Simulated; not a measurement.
**Al$_{2}$O$_{3}$: random displacements**

The calculation used an electronic-structure code, DFT r2SCAN, scalar-relativistic, plane waves, PAW. Cutoff 500 eV, Γ-centred 6×6×6 k-points, Gaussian smearing of 0.05 eV. No spin polarisation. Energies are free energies at this smearing, counted from the undisturbed cell; pressure is positive in compression.

Zero of the scan (relaxed at this level):

```
CELL_PARAMETERS angstrom
2.37957 1.37385 4.33164
-2.37957 1.37385 4.33164
0.00000 -2.74769 4.33164
ATOMIC_POSITIONS crystal
Al 0.85192 0.85192 0.85192
Al 0.64808 0.64808 0.64808
Al 0.14808 0.14808 0.14808
Al 0.35192 0.35192 0.35192
O 0.05639 0.44361 0.75000
O 0.75000 0.05639 0.44361
O 0.44361 0.75000 0.05639
O 0.94361 0.55639 0.25000
O 0.25000 0.94361 0.55639
O 0.55639 0.25000 0.94361
```

After a displacement of all atoms with no net shift and a strain of the cell, the run gives ΔE = 96.9 meV/atom; stress (xx, yy, zz, yz, xz, xy; compression positive) (34.40, 7.49, 16.83, 9.11, -10.52, -12.03) GPa; gap on the mesh 7.57 eV.

| atom | Fx (eV/Å) | Fy | Fz |
| --- | --- | --- | --- |
| Al1 | 0.499 | 0.909 | 0.076 |
| Al2 | 0.054 | 0.367 | -0.133 |
| Al3 | -0.203 | -0.313 | -0.139 |
| Al4 | -0.886 | -0.315 | 0.025 |
| O5 | 1.054 | -0.965 | -0.539 |
| O6 | 0.484 | 0.913 | 1.094 |
| O7 | 0.360 | 0.116 | -0.082 |
| O8 | 0.245 | 0.313 | 0.310 |
| O9 | -1.017 | -0.583 | -0.599 |
| O10 | -0.589 | -0.443 | -0.012 |

(1) Which displacements (Å, in the unstrained cell) and strain were applied?

Answers

(1)
| atom | ux | uy | uz |
| --- | --- | --- | --- |
| Al1 | -0.01 | -0.02 | -0.01 |
| Al2 | 0.02 | -0.01 | 0.03 |
| Al3 | -0.01 | -0.02 | 0.00 |
| Al4 | 0.02 | 0.02 | -0.03 |
| O5 | -0.03 | 0.05 | 0.03 |
| O6 | -0.04 | -0.03 | -0.02 |
| O7 | -0.02 | 0.01 | -0.02 |
| O8 | -0.02 | -0.01 | -0.02 |
| O9 | 0.06 | 0.03 | 0.00 |
| O10 | 0.02 | 0.00 | 0.03 |
Strain (Voigt, engineering shear): (-0.0504, 0.0080, -0.0123, -0.0437, 0.0463, 0.0446).

Cost: 1 run of about 0.58 core-minutes, on AMD EPYC 9R45 (Zen 5) (shared hosts).